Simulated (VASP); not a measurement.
BaBiO3:

```
Ba Bi O
1.0
     4.42811    0.00000    0.00000
     0.00000    4.42811    0.00000
     0.00000    0.00000    4.42811
Ba Bi O
1 1 3
Cartesian
  2.2141 2.2141 2.2141
  0.0000 0.0000 0.0000
  0.0000 2.2141 0.0000
  2.2141 0.0000 0.0000
  0.0000 0.0000 2.2141
```

The cell comes from a database or a generator and needn't be the stable form of this composition.

* Program: VASP 6.6.1
* Task: relaxation of cell and atoms
* Functional: PBEsol
* Potentials or basis: VASP PAW PBE potentials, release 64 (Ba_sv, Bi_d, O)
* Cutoff: 600 eV
* k mesh: 8 × 8 × 8
* Occupations: gaussian, width 0.03 eV
* Spin: no spin polarisation

At the start: pressure -4.8 GPa; volume 17.37 Å³/atom.

Question: Where does the relaxation end?

Answer: Over 3 steps the energy falls by 11.9 meV/atom and the volume is 16.61 Å³/atom (-4.4 %); space group Pm-3m (No. 221, to 0.05 Å).

Step by step:
| step | energy change (eV) | largest force (eV/Å) | pressure (GPa) | volume (Å³) |
| --- | --- | --- | --- | --- |
| 1 | 0.0000 | 0.0000 | -4.78 | 86.83 |
| 2 | -0.0287 | 0.0000 | 3.98 | 80.48 |
| 3 | -0.0593 | 0.0000 | -0.01 | 83.03 |

Final structure:
```xyz
5
Lattice="4.3626 0.0000 0.0000 0.0000 4.3626 0.0000 0.0000 0.0000 4.3626" Properties=species:S:1:pos:R:3 pbc="T T T"
Ba    2.1813    2.1813    2.1813
Bi    0.0000    0.0000    0.0000
O     0.0000    2.1813    0.0000
O     2.1813    0.0000    0.0000
O     0.0000    0.0000    2.1813
```

Caveat: the PAW data sets were made with another functional, which shifts forces and pressure a little; an odd number of electrons without spin polarisation forces a metal; a magnetic or distorted state may lie lower.

Time and hardware: the PBEsol cell relaxation behind this (5 atoms in its input) took 2.1 min of wall time on one MPI rank of Intel Xeon Platinum 8488C (Sapphire Rapids). Command: `mpirun -np 1 vasp_std > vasp.out`. The host was shared with other jobs, which can slow a run.
